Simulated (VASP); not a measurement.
Crystal: ZrSn2.

```
Zr Sn
1.0
     0.00000    4.83091    4.97111
     2.85245    0.00000    4.97111
     2.85245    4.83091    0.00000
Zr Sn
2 4
Direct
  0.50000 0.50000 0.50000
  0.75000 0.75000 0.75000
  0.08075 0.41925 0.08075
  0.83075 0.16925 0.83075
  0.41925 0.08075 0.41925
  0.16925 0.83075 0.16925
```

The cell comes from a database or a generator and needn't be the stable form of this composition.

| Quantity | Value |
| --- | --- |
| Program | VASP 6.6.1 |
| Task | relaxation of cell and atoms |
| Functional | PBEsol |
| Potentials or basis | VASP PAW PBE potentials, release 64 (Zr_sv, Sn_d) |
| Cutoff | 600 eV |
| k mesh | 8 × 8 × 8 |
| Occupations | methfessel-paxton, width 0.1 eV |
| Spin | no spin polarisation |

At the start: pressure -2.6 GPa; volume 22.83 Å³/atom.

Question: How do energy, volume and symmetry change on relaxing?

Answer: Over 9 steps the energy falls by 6.3 meV/atom and the volume is 22.17 Å³/atom (-2.9 %); space group Fddd (No. 70, to 0.05 Å).

Step by step:
```csv
step,energy change (eV),largest force (eV/Å),pressure (GPa),volume (Å³)
1,0.0000,0.0136,-2.63,137.00
2,-0.0088,0.0433,2.72,129.69
3,-0.0354,0.0158,0.10,133.01
4,-0.0374,0.0267,-0.02,132.98
5,-0.0375,0.0260,-0.01,132.99
6,-0.0375,0.0247,0.00,132.99
7,-0.0377,0.0199,0.00,132.98
8,-0.0377,0.0140,0.01,132.98
9,-0.0378,0.0052,0.00,132.99
```

Final structure:
```cif
data_structure
_symmetry_space_group_name_H-M 'P 1'
_symmetry_Int_Tables_number 1
_cell_length_a 6.8826
_cell_length_b 5.6988
_cell_length_c 5.5391
_cell_angle_alpha 75.518
_cell_angle_beta 53.292
_cell_angle_gamma 51.190
_cell_volume 132.99
loop_
_atom_site_label
_atom_site_type_symbol
_atom_site_fract_x
_atom_site_fract_y
_atom_site_fract_z
_atom_site_occupancy
Zr1 Zr 0.50000 0.50000 0.50000 1
Zr2 Zr 0.75000 0.75000 0.75000 1
Sn1 Sn 0.08117 0.41883 0.08117 1
Sn2 Sn 0.83117 0.16883 0.83117 1
Sn3 Sn 0.41883 0.08117 0.41883 1
Sn4 Sn 0.16883 0.83117 0.16883 1
```

Caveat: the PAW data sets were made with another functional, which shifts forces and pressure a little.

The PBEsol cell relaxation behind this (6 atoms in its input) took 26 min of wall time on 2 MPI ranks of Intel Xeon Platinum 8488C (Sapphire Rapids). Command: `mpirun -np 2 vasp_std > vasp.out`. The host was shared, so the time is rough.
